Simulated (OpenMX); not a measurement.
Crystal: CaTiF6.

```
Ca Ti F
1.0
     2.88550    1.66594    4.71200
    -2.88550    1.66594    4.71200
     0.00000   -3.33189    4.71200
Ca Ti F
1 1 6
Direct
  0.60527 0.56691 0.48924
  0.99599 0.07417 0.92609
  0.20076 0.68265 0.20573
  0.14871 0.25853 0.83804
  0.78981 0.17381 0.21756
  0.83503 0.31322 0.71586
  0.18626 0.68289 0.83472
  0.73817 0.74782 0.27276
```

The cell isn't the ideal one: all atoms moved at random, sigma 0.4 Å a component.

Base run:

- Program: OpenMX 3.8.5
- Functional: PBE
- Potentials or basis: OpenMX 2013 PBE set, Ca9.0-s3p2, Ti7.0-s2p2d1, F6.0-s2p2, grid cutoff 400 Ry
- k mesh: 7 × 7 × 7
- Occupations: fermi-dirac, width 0.05 eV
- Spin: no spin polarisation

Its results: band gap on the k mesh 1.54 eV, indirect (least direct gap 1.60 eV); pressure 74.8 GPa; largest force 82.798 eV/Å.

Task: The run is repeated on the same cell with these changes: potentials or basis from OpenMX 2013 PBE set, Ca9.0-s3p2, Ti7.0-s2p2d1, F6.0-s2p2, grid cutoff 400 Ry to OpenMX 2013 PBE set, Ca9.0-s3p2d2, Ti7.0-s3p2d2f1, F6.0-s3p3d2f1, grid cutoff 400 Ry. What comes out?

Result: Band gap on the k mesh 2.60 eV, indirect (least direct gap 2.61 eV); pressure 53.1 GPa; largest force 46.639 eV/Å.

Caveats: the pressure on the cell as given is tens of GPa; the basis of atomic orbitals isn't converged, which shifts pressures, moduli and gaps; forces of over 1 eV/Å show positions far from the minimum, so gaps and moduli don't describe the material at rest; the transition metal has a single d function, too few for pressures, volumes and moments (some runs).

Cost: of two timed runs behind this (PBE band structure; inputs of 8 atoms), the shorter took 2.4 min of wall time and the longer 17 min, on one thread of Arm Neoverse V1. Launch command: `openmx CaTiF6.dat -nt 1 > CaTiF6.std`. The hosts were shared with other jobs, which can slow a run.
